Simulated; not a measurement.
# SrAgSF: where the heat goes in a short trajectory

Computed with an electronic-structure code, DFT PBE, scalar-relativistic, plane waves, PAW. The runs took a 420 eV cutoff, a shifted (0.5, 0.5, 0.5 steps) 2×2×2 mesh and Fermi–Dirac smearing (0.069 eV). The mesh is coarse. No spin polarisation.

16 atoms start on the lattice sites below (V = 314.4 Å³, 1.02 times the source cell's; static pressure -1.17 GPa, largest force component 0.06 eV/Å) with velocities drawn for 800 K; Langevin thermostat aiming at the same temperature, fixed cell, 41 steps of 1 fs.

```
CELL_PARAMETERS angstrom
4.13584 -4.13584 0.00000
4.13584 4.13584 0.00000
0.00000 0.00000 9.19057
ATOMIC_POSITIONS crystal
Sr 0.75000 0.25000 0.84394
Sr 0.25000 0.75000 0.84394
Sr 0.25000 0.25000 0.15605
Sr 0.75000 0.75000 0.15605
Ag 0.00000 0.50000 0.50000
Ag 0.50000 0.00000 0.50000
Ag 0.00000 0.00000 0.50000
Ag 0.50000 0.50000 0.50000
S 0.75000 0.25000 0.30829
S 0.25000 0.75000 0.30829
S 0.25000 0.25000 0.69171
S 0.75000 0.75000 0.69171
F 0.00000 0.50000 0.00000
F 0.50000 0.00000 0.00000
F 0.00000 0.00000 0.00000
F 0.50000 0.50000 0.00000
```

| t (fs) | T (K) | kinetic energy (meV/atom) | potential energy over the first frame (meV/atom) | P with the kinetic part (GPa) |
| --- | --- | --- | --- | --- |
| 0.0 | 750 | 96.9 | 0.0 | -0.64 |
| 3.0 | 778 | 100.6 | 0.9 | -0.61 |
| 6.0 | 859 | 111.1 | 3.4 | -0.56 |
| 9.0 | 764 | 98.7 | 6.2 | -0.64 |
| 12.0 | 773 | 100.0 | 9.8 | -0.61 |
| 15.0 | 908 | 117.4 | 14.4 | -0.48 |
| 18.0 | 865 | 111.8 | 19.3 | -0.47 |
| 21.0 | 991 | 128.1 | 24.8 | -0.27 |
| 24.0 | 610 | 78.8 | 30.0 | -0.40 |
| 27.0 | 718 | 92.8 | 34.7 | -0.26 |
| 30.0 | 707 | 91.4 | 39.1 | -0.27 |
| 33.0 | 629 | 81.3 | 42.0 | -0.33 |
| 36.0 | 760 | 98.2 | 43.2 | -0.21 |
| 39.0 | 776 | 100.3 | 43.8 | -0.15 |

T counts 3N degrees of freedom. Means over every step of the second half, not only the rows shown: T = 721 K, kinetic energy 93.2 meV/atom, potential energy 37.8 meV/atom, P = -0.27 GPa.

Question: Does the potential energy follow equipartition for harmonic vibrations?

Answer: In a harmonic crystal each vibration holds as much potential as kinetic energy on average; T is counted on all 3N degrees of freedom here, and the thermostat also drives the centre of mass, which has no potential energy, so the share is (N − 1)/N of the kinetic energy, 87.4 meV/atom. The run has 37.8, a ratio of 0.43. The deficit can mean that slow modes haven't yet taken up their share, that the thermostat is still feeding kinetic energy, or that the atoms found a lower arrangement than the start. So short a run gives a rough mean.

Question: Split the rise of pressure into the kinetic part and the rest. Can a thermal Grüneisen parameter be estimated?

Answer: The program counts the kinetic part as N k_B T/V = 0.51 GPa. The pressure lies 0.90 GPa over the static one in all, so the forces add 0.39 GPa. The potential energy lies far under its harmonic share, so slow or unstable modes may dominate and no γ is drawn.

Wall-clock times with 16 atoms in the input: PBE single point, 4 s; PBE dynamics run, 2.5 min. They ran on 4 threads (processor not recorded). Launch command: `dft run input.yaml --threads 4 --pin off --max-ram 5120MiB --backend cpu --events-out ev --progress --plain --runs-dir out`. This isn't a like-for-like benchmark. The program was a development build.
